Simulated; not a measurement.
Pb₃GeO₅ from a database structure, 9 atoms and 86 valence electrons in a cell of about 153 Å³, was run 7 times in a plane-wave code, each time on 4 threads of Intel(R) Xeon(R) Processor @ 2.50GHz (Skylake/Cascade Lake), with other jobs on the host.

| run | k mesh | irreducible k | cutoff (eV) | plane waves | bands | SCF iterations | wall time | peak host memory (GiB) |
| --- | --- | --- | --- | --- | --- | --- | --- | --- |
| relaxation, PBE-D3(BJ) | 4×4×4 | 21 | 420 | 3035 | 52 | 77 | 82 s | 0.59 |
| relaxation, r2SCAN+rVV10 | 4×4×4 | 21 | 500 | 3871 | 52 | 60 | 3.6 min | 0.95 |
| bands, PBE | 6×6×6 | 52 | 420 | 2975 | 49 | 10 | 45 s | 0.91 |
| single point, r2SCAN | 6×6×6 | 52 | 500 | 3871 | 49 | 9 | 48 s | 0.93 |
| single point, HSE06 | 4×4×4 | 21 | 420 | 2975 | 49 | 21 | 9 min | 3.8 |
| single point, PBE+SOC | 6×6×6 | 52 | 420 | 2975 | 98 | 12 | 2.9 min | 2.2 |
| single point, PBE0 | 4×4×4 | 21 | 420 | 2975 | 49 | 22 | 9.1 min | 3.8 |

The slowest run (single point, PBE0) took about 12 times as long as the quickest (bands, PBE).

Only the levels marked +SOC include spin-orbit coupling.
